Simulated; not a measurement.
Free-standing chains of the atoms of ZrO, named by their start (strip: triangular double chain, ladder: square double chain); atoms and period are relaxed, and energies count from relaxed bulk ZrO (Fm-3m, 11.67 Å³/atom, gap on the mesh 0.00 eV).

Level of theory: DFT PBEsol, scalar-relativistic, plane waves, PAW.

Cutoff 420 eV, Gaussian smearing of 0.05 eV, energies at zero smearing, symmetry of each start kept, collinear spin where a moment is listed.

```json
{"start": "linear chain", "atoms": "2", "k mesh": "1×1×16", "excess energy (eV per host atom)": "1.979", "period (Å)": "3.968", "gap on the mesh (eV)": "0.30", "size of the moment (μB per cell)": "2.00", "highest filled level or Fermi level under vacuum (eV)": "-"}
{"start": "dimerised chain", "atoms": "2", "k mesh": "1×1×16", "excess energy (eV per host atom)": "1.979", "period (Å)": "3.968", "gap on the mesh (eV)": "0.30", "size of the moment (μB per cell)": "2.00", "highest filled level or Fermi level under vacuum (eV)": "-"}
{"start": "zigzag chain", "atoms": "2", "k mesh": "1×1×18", "excess energy (eV per host atom)": "1.809", "period (Å)": "3.541", "gap on the mesh (eV)": "0.07", "size of the moment (μB per cell)": "2.00", "highest filled level or Fermi level under vacuum (eV)": "-"}
{"start": "ladder chain", "atoms": "4", "k mesh": "1×1×16", "excess energy (eV per host atom)": "1.275", "period (Å)": "4.136", "gap on the mesh (eV)": "0", "size of the moment (μB per cell)": "0.86", "highest filled level or Fermi level under vacuum (eV)": "-"}
{"start": "strip chain*", "atoms": "2", "k mesh": "1×1×30", "excess energy (eV per host atom)": "1.801", "period (Å)": "3.360", "gap on the mesh (eV)": "0", "size of the moment (μB per cell)": "2.00", "highest filled level or Fermi level under vacuum (eV)": "3.69"}
```

* ends far from its start.

Gaps under about 0.2 eV rest on few k points and may close between them. Each run keeps its start's symmetry and one magnetic start, so lower states can exist. Rows stand on unlike meshes and boxes, so starts that end alike can differ by a few hundredths of an eV per atom.

Cost: 5 runs of about 18 core-minutes in all, on Arm Neoverse V1 (shared hosts).